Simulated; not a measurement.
## NbH (I4/mmm), a sublattice moved along a line

Method: DFT PBEsol, scalar-relativistic, plane waves, PAW. Cutoff 420 eV, Γ-centred 20×20×20 k-points, Gaussian smearing of 0.15 eV. No spin polarisation. Energies are free energies at this smearing, counted from the undisturbed cell; pressure is positive in compression.

The undisturbed cell (as given, not relaxed at this level; it stands at -7.5 GPa, and it needn't be the usual structure):

```
CELL_PARAMETERS angstrom
-1.60696 1.60696 1.98430
1.60696 -1.60696 1.98430
1.60696 1.60696 -1.98430
ATOMIC_POSITIONS crystal
Nb 0.00000 0.00000 0.00000
H 0.50000 0.50000 0.00000
```

Every Nb atom is moved by x along the Cartesian unit vector (0.707, -0.707, 0.000); the cell and all other atoms stay fixed. The cell is metallic on the mesh throughout.

```
  x (Å)  ΔE (meV/cell)
-0.2000            4.3
-0.1000            0.1
 0.0000            0.0
 0.0250            0.0
 0.0500            0.0
 0.0750            0.0
 0.1250            0.4
 0.1500            1.1
 0.1750            2.3
```

Q: Predict the force along x on the moved atoms (eV/Å) at each point.

A:
```tsv
x (Å)	force along x on the moved atoms (eV/Å)
-0.2000	0.10
-0.1000	0.01
0.0000	0.00
0.0250	0.00
0.0500	0.00
0.0750	0.00
0.1250	-0.02
0.1500	-0.04
0.1750	-0.06
```

Cost: 6 of the runs behind this (PBEsol single point; inputs of 2 atoms) took 2.3 to 5.6 s of wall time each (median 5.6 s), on one thread (processor not recorded). The program was a development build.
